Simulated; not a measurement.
Rh:

```
CELL_PARAMETERS angstrom
2.69174 0.00000 0.00000
-1.34587 2.33112 0.00000
0.00000 0.00000 8.79807
ATOMIC_POSITIONS crystal
Rh 0.66667 0.33333 0.75000
Rh 0.00000 0.00000 0.50000
Rh 0.33333 0.66667 0.25000
Rh 0.00000 0.00000 0.00000
```

This isn't the form of Rh at room conditions, which is fcc.

Base run:

- Program: an electronic-structure code
- Functional: PBEsol
- Potentials or basis: all-electron LAPW, scalar-relativistic
- Cutoff: 257 eV
- Density cutoff: 1026 eV
- Basis error allowed: 0.002 eV/atom
- k mesh: 11 × 11 × 3
- Occupations: fermi-dirac, width 0.05 eV
- Spin: no spin polarisation

Its results: pressure -5.6 GPa.

Q: After a change of settings the same cell gave: pressure -11.6 GPa. Which change was it?
A. basis error allowed from 0.002 eV/atom to 0.001 eV/atom
B. functional from PBEsol to LDA
C. functional from PBEsol to r2SCAN

A: B.

LDA binds more tightly than PBEsol, so the same cell stands under less pressure.

Not every run made on this cell is shown here.

Run times: 4 timed runs behind this (inputs of 4 atoms) took 23 to 26 s of wall time each, on 2 threads of Arm Neoverse V2 or Intel Xeon Platinum 8488C (Sapphire Rapids). The hosts were shared, and the program was a development build.
